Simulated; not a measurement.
# TiO: how well frozen cores do

The same cell of TiO is computed with all-electron LAPW, PAW on the default files and datasets made for this crystal, to set the results side by side.

Computed with an electronic-structure code (DFT PBE, scalar-relativistic, unless a step's input says otherwise).

**1. The structure to begin with**

Symmetry: Fm-3m, No. 225, cubic system. Conventional cell: a = 4.293 Å, b = 4.293 Å, c = 4.293 Å, α = 90.00°, β = 90.00°, γ = 90.00°. Ti (site symmetry m-3m) has 6 O at 2.15 Å as nearest neighbours. O (site symmetry m-3m) has 6 Ti at 2.15 Å as nearest neighbours.

As a file:

```cif
data_structure
_symmetry_space_group_name_H-M 'P 1'
_symmetry_Int_Tables_number 1
_cell_length_a 3.0356
_cell_length_b 3.0356
_cell_length_c 3.0356
_cell_angle_alpha 60.000
_cell_angle_beta 60.000
_cell_angle_gamma 60.000
_cell_volume 19.78
loop_
_atom_site_label
_atom_site_type_symbol
_atom_site_fract_x
_atom_site_fract_y
_atom_site_fract_z
_atom_site_occupancy
Ti1 Ti 0.00000 0.00000 0.00000 1
O1 O 0.50000 0.50000 0.50000 1
```

The structure is an experimental refinement, used without relaxation.

Atoms are numbered in the order of the input: Ti1, O2.

**2. All-electron LAPW**

Input file input.yaml:

```yaml
crystal:
  lattice:
    - [0.0, 2.1465, 2.1465]
    - [2.1465, 0.0, 2.1465]
    - [2.1465, 2.1465, 0.0]
  atoms:
    - { symbol: Ti, position: [0.0, 0.0, 0.0] }
    - { symbol: O, position: [0.5, 0.5, 0.5] }
kpoints:
  mp_grid: { grid: [16, 16, 16] }
  band_path:
    path:
      - [0.0, 0.0, 0.0]
      - [0.5, 0.0, 0.5]
      - [0.625, 0.25, 0.625]
      - [0.375, 0.375, 0.75]
      - [0.0, 0.0, 0.0]
      - [0.5, 0.5, 0.5]
      - [0.5, 0.25, 0.75]
      - [0.5, 0.0, 0.5]
    npoints: 14
scf:
  occupations: { method: fermi_dirac, width: 0.08 }
hamiltonian:
  xc: pbe
  pseudopotentials: { kind: all_electron, lapw: { basis_error: 0.0005 } }
output:
  forces: true
  stress: true
  eigenvalues: true
  fatbands: true
  populations: true
  dos: { projected: true, de: 0.2, e_range: [-14, 8] }
```

The run is started by

```bash
$ dft run input.yaml --threads 1 --pin off --max-ram 2048MiB --backend cpu --events-out ev --progress --plain --runs-dir out
```

Standard output:

```text
Ti: projections on atomic orbitals take those of the free atom 1s2 2s2 2p6 3s2 3p6 3d2 4s2, of charge +0.00 (hamiltonian.pseudopotentials.projection_atoms)
O: projections on atomic orbitals take those of the free atom 1s2 2s2 2p4, of charge +0.00 (hamiltonian.pseudopotentials.projection_atoms)
LAPW: plane waves up to 9.875 Å⁻¹, error target 5.0e-4 eV per atom; small_component_spin mean_spin; O in spheres of 0.990 Å, 8 of its electrons in bands, Dirac shells []; Ti in spheres of 1.157 Å, 20 of its electrons in bands, Dirac shells []
Engine: dft
Pseudopotentials: kind: all_electron
Pseudopotential: Ti, LAPW, valence charge 20, Koelling and Harmon's equation, gaussian nucleus
Pseudopotential: O, LAPW, valence charge 8, Koelling and Harmon's equation, gaussian nucleus
Functional definition: PBE
  parameter kappa = 0.804
  parameter beta = 0.06672455060314922
  exchange = pbe_x(kappa = kappa, mu = beta*pi^2/3)
  correlation = pbe_c(beta = beta)
Crystal: 2 atoms, lattice volume = 19.780 Å³
Basis set: ecut = 371.5435467615819 eV, 331 PW (Γ), exchange–correlation at level 2
Bands: 18, of which v1, the nominal top of the filled ones, is band 14 counted from 1 (13 counted from 0)
Symmetry: 48 space group operations
Space group: Fm-3m (ITA 225), of the structure as read, at distance tolerance 2.7e-5 Å
k-points: 145 of 4096
Non-local potential: Ti, projectors of the file, none
Non-local potential: O, projectors of the file, none
Initial density: superposition of atomic densities (chi_scale 0.1, normalization cell, long waves kept (reshape's long-wave potential 0.00 eV rms))
Initial wavefunctions: plane waves of lowest kinetic energy (no species holds an atomic orbital)
Functional: x = pbe(κ = 0.804, μ = 0.2195149727645171), c = pbe(β = 0.06672455060314922)
iter 1 solved again at ethr=6.90e-3 eV; its pass at ethr=1.00e-1 eV (dr2=1.93e0 eV) is discarded
SCF iter   1: F=—  HF=-25284.891670 eV  |F-HF|=—  |Δ(HF+E_count)|=         —  Δρ=9.40e-2  dr2=1.93e0  ethr=6.90e-3  ⟨swp⟩=2.0  Hψ=30191  notcnv=0
automatic band count: the SCF goes on with 22 bands, as 18 were too few: the levels above may hold too much charge
preconditioner: auto → none  [metal: Δε(μ)=0.023 eV  Ē_g=16.962 eV  σ=0.080 eV  W_gap=0.07  n_scr=8 (ndim 8)  ℏωp=26.4 eV  f_vac=0.000  D(μ)=1.18/eV (n_scr^D=14)  sad-step TF]
iter 2 solved again at ethr=8.13e-5 eV; its pass at ethr=6.90e-3 eV (dr2=2.28e-2 eV) is discarded
SCF iter   2: F=—  HF=-25283.970144 eV  |F-HF|=—  |Δ(HF+E_count)|=   9.22e-1  Δρ=1.63e-2  dr2=2.27e-2  ethr=8.13e-5  ⟨swp⟩=2.0  Hψ=15679  notcnv=0
SCF iter   3: F=—  HF=-25283.810860 eV  |F-HF|=—  |Δ(HF+E_count)|=   1.59e-1  Δρ=1.46e-2  dr2=4.96e-2  ethr=8.12e-5  ⟨swp⟩=3.0  Hψ=10360  notcnv=0
SCF iter   4: F=—  HF=-25283.814867 eV  |F-HF|=—  |Δ(HF+E_count)|=         —  Δρ=4.87e-3  dr2=5.53e-3  ethr=8.12e-5  ⟨swp⟩=2.0  Hψ=8675  notcnv=0
the basis was enlarged: its passes take 732.3 KiB over the memory plan, 1 of 1 planned eigensolver slots
SCF iter   5: F=—  HF=-25283.811029 eV  |F-HF|=—  |Δ(HF+E_count)|=   3.84e-3  Δρ=1.74e-3  dr2=7.18e-4  ethr=1.97e-5  ⟨swp⟩=2.0  Hψ=8683  notcnv=0
SCF iter   6: F=—  HF=-25283.810672 eV  |F-HF|=—  |Δ(HF+E_count)|=   3.57e-4  Δρ=4.77e-4  dr2=5.05e-5  ethr=2.57e-6  ⟨swp⟩=2.0  Hψ=8680  notcnv=0
SCF iter   7: F=—  HF=-25283.810661 eV  |F-HF|=—  |Δ(HF+E_count)|=   1.07e-5  Δρ=7.73e-5  dr2=1.29e-6  ethr=1.80e-7  ⟨swp⟩=2.0  Hψ=8679  notcnv=0
SCF iter   8: F=-25283.810660 eV  HF=-25283.810660 eV  |F-HF|=2.33e-9  |Δ(HF+E_count)|=   5.09e-7  Δρ=3.51e-6  dr2=2.26e-9  ethr=4.62e-9  ⟨swp⟩=2.0  Hψ=8679  notcnv=0
SCF 1 converged in 8 iterations: F = -25283.810660 eV  dr2 = 2.26e-9
NSCF: frozen V_eff on 99 k-points
SCF converged after 8 iterations
Free energy (F): -25283.810660 eV
Harris-Foulkes:  -25283.810660 eV  (|F-HF|=2.33e-9)
Internal energy: -25283.782871 eV  (E = F + TS)
E sigma→0 (E₀):  -25283.796766 eV
Entropy (-TS):   -0.027790 eV (-13.895 meV/atom)
Fermi energy:    17.710875 eV
--- Per-component energies (eV) ---
  E_band       = -4635.429219
  E_kinetic    = 25503.597688
  E_xc         = -1383.242180
  E_electrostatic = -49404.138379  (all electrons and nuclei)
  E_smearing   = -0.027790  (= −TS)
  E_closure    = 0.000000  (closes the sum)
  E_atoms      = -25267.524554  (free atoms, spherical and without spin; not in F)
  Σ components = -25283.810660   (vs F -25283.810660, Δ=0.00e0)
  Basis errors (estimates in eV, not in F): energy 1.5e-4 per atom: plane waves 1.3e-4 (7.2e-5 summed), levels above the bands 2.1e-87, relativity 1.6e-8, radial functions 2.1e-5, core shells 4.6e-16; eigenvalues (radial functions only) 3.7e-6; not estimated: angular momenta, meshes, grids; target (lapw.basis_error) 5.0e-4; muffin-tin radii O 0.990 Å, Ti 1.157 Å
--- Forces (eV/Å), atoms counted from 1 ---
  atom   1  Ti     0.00000000    -0.00000000     0.00000000
  atom   2  O      0.00000000    -0.00000000    -0.00000000
  max |Σ_I F_I| component: 3.42e-30 eV/Å
--- Stress (GPa, compression-positive) ---
       -1.705797       0.000000       0.000000
        0.000000      -1.705797       0.000000
        0.000000       0.000000      -1.705797
  P = ⅓ Tr σ = -1.7058 GPa (-17.058 kbar)
--- Band table (eV; the first three rows and the last of 145) ---
  k-point 0: bands = ["-514.4199", "-491.2839", "-421.7101", "-421.7101", "-421.7101", "-40.3541", "-16.4113", "-16.4113", "-16.4113", "-4.5599", "12.0765", "12.0765", "12.0765", "16.6958", "16.6958", "16.6958", "17.9857", "17.9857", "18.3947", "29.9011", "36.5196", "36.5196"]
  k-point 1: bands = ["-514.4199", "-491.2839", "-421.7101", "-421.7101", "-421.7101", "-40.3508", "-16.4376", "-16.4132", "-16.4132", "-4.5099", "11.8443", "11.9632", "11.9632", "16.7342", "16.7709", "16.7709", "18.1358", "18.1358", "18.6169", "29.9669", "36.3651", "36.4096"]
  k-point 2: bands = ["-514.4199", "-491.2839", "-421.7101", "-421.7101", "-421.7101", "-40.3413", "-16.5118", "-16.4187", "-16.4187", "-4.3669", "11.2532", "11.6678", "11.6678", "16.8340", "16.9808", "16.9808", "18.5466", "18.5466", "19.2044", "30.0447", "36.0261", "36.0261"]
  k-point 144: bands = ["-514.4199", "-491.2839", "-421.7101", "-421.7101", "-421.7101", "-40.2384", "-16.7532", "-16.7532", "-16.6390", "-3.5970", "9.9959", "10.0360", "10.0360", "17.4240", "17.4240", "19.3879", "19.6320", "20.5756", "27.5173", "27.5173", "28.2764", "31.7973"]
--- Löwdin populations: 2 sites ---
  site symbol       q [e]
     0     Ti     21.2177
     1      O      8.7084
  spilling = 0.002463 (of n_electrons = 30.000000)
```

It took 65 s on 1 thread of Arm Neoverse N1, shared host.

This run gives: pressure -1.71 GPa; no gap.

Levels at the path's labelled points, in eV from the Fermi level:

| point | band 11 | band 12 | band 13 | band 14 | band 15 | band 16 | band 17 |
| --- | --- | --- | --- | --- | --- | --- | --- |
| Γ | -5.63 | -5.63 | -5.63 | -1.02 | -1.02 | -1.02 | 0.27 |
| X | -8.09 | -6.37 | -6.37 | -3.46 | 1.31 | 1.75 | 1.92 |
| U | -7.93 | -7.93 | -7.04 | -1.56 | 1.29 | 1.52 | 2.01 |
| K | -7.93 | -7.93 | -7.04 | -1.56 | 1.29 | 1.52 | 2.01 |
| Γ | -5.63 | -5.63 | -5.63 | -1.02 | -1.02 | -1.02 | 0.27 |
| L | -9.73 | -7.67 | -7.67 | 0.82 | 1.10 | 1.10 | 3.71 |
| W | -7.72 | -7.67 | -7.67 | -0.29 | -0.29 | 1.68 | 1.92 |
| X | -8.09 | -6.37 | -6.37 | -3.46 | 1.31 | 1.75 | 1.92 |

States per cell in windows of 1 eV (zero at the Fermi level; grid of 0.20 eV, so sharp peaks spill over the borders):

| from | to | total | Ti 3d | O 2p |
| --- | --- | --- | --- | --- |
| -10 | -9 | 0.23 | 0.05 | 0.16 |
| -9 | -8 | 1.43 | 0.20 | 1.06 |
| -8 | -7 | 2.73 | 0.50 | 2.16 |
| -7 | -6 | 1.51 | 0.19 | 1.29 |
| -6 | -5 | 0.09 | 0.01 | 0.09 |
| -5 | -4 | 0.00 | 0.00 | 0.00 |
| -4 | -3 | 0.02 | 0.02 | 0.00 |
| -3 | -2 | 0.24 | 0.22 | 0.02 |
| -2 | -1 | 0.55 | 0.50 | 0.05 |
| -1 | 0 | 1.05 | 0.93 | 0.09 |
| 0 | 1 | 1.85 | 1.66 | 0.14 |
| 1 | 2 | 3.63 | 3.28 | 0.18 |
| 2 | 3 | 1.71 | 1.30 | 0.20 |
| 3 | 4 | 1.15 | 0.80 | 0.23 |
| 4 | 5 | 0.27 | 0.04 | 0.04 |

(Part 1 of 2 ends here.)
